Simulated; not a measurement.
TePt:

```
CELL_PARAMETERS angstrom
1.98157 1.14406 6.66103
-1.98157 1.14406 6.66103
0.00000 -2.28812 6.66103
ATOMIC_POSITIONS crystal
Pt 0.12967 0.12967 0.12967
Pt 0.87033 0.87033 0.87033
Te 0.40200 0.40200 0.40200
Te 0.59800 0.59800 0.59800
```

Base run:

| Quantity | Value |
| --- | --- |
| Program | unnamed code |
| Functional | PBE |
| Potentials or basis | built-in PAW |
| Cutoff | 420 eV (not typed: the program's choice for these potentials) |
| k mesh | 8 × 8 × 8 |
| Occupations | gaussian, width 0.1 eV |
| Spin | no spin polarisation |

Its results: band gap on the k mesh none (metal or under the smearing width); pressure 5.0 GPa; largest force 0.380 eV/Å.

Problem. The run is repeated on the same cell with these changes: occupations from gaussian, width 0.1 eV to fermi-dirac, width 0.1 eV; dispersion from none to D3(BJ). What comes out?

Solution. Band gap on the k mesh none (metal or under the smearing width); pressure 0.9 GPa; largest force 0.393 eV/Å.

Caveats: pairwise dispersion overbinds metals, which lowers pressure and volume (some runs).

Time and hardware: two timed runs behind this (inputs of 4 atoms) took 4.4 s of wall time each, on 2 threads of Intel Xeon 6975P-C (Granite Rapids). Among them: PBE single point, 4.4 s. The hosts were shared, so the times are rough. The program was a development build.
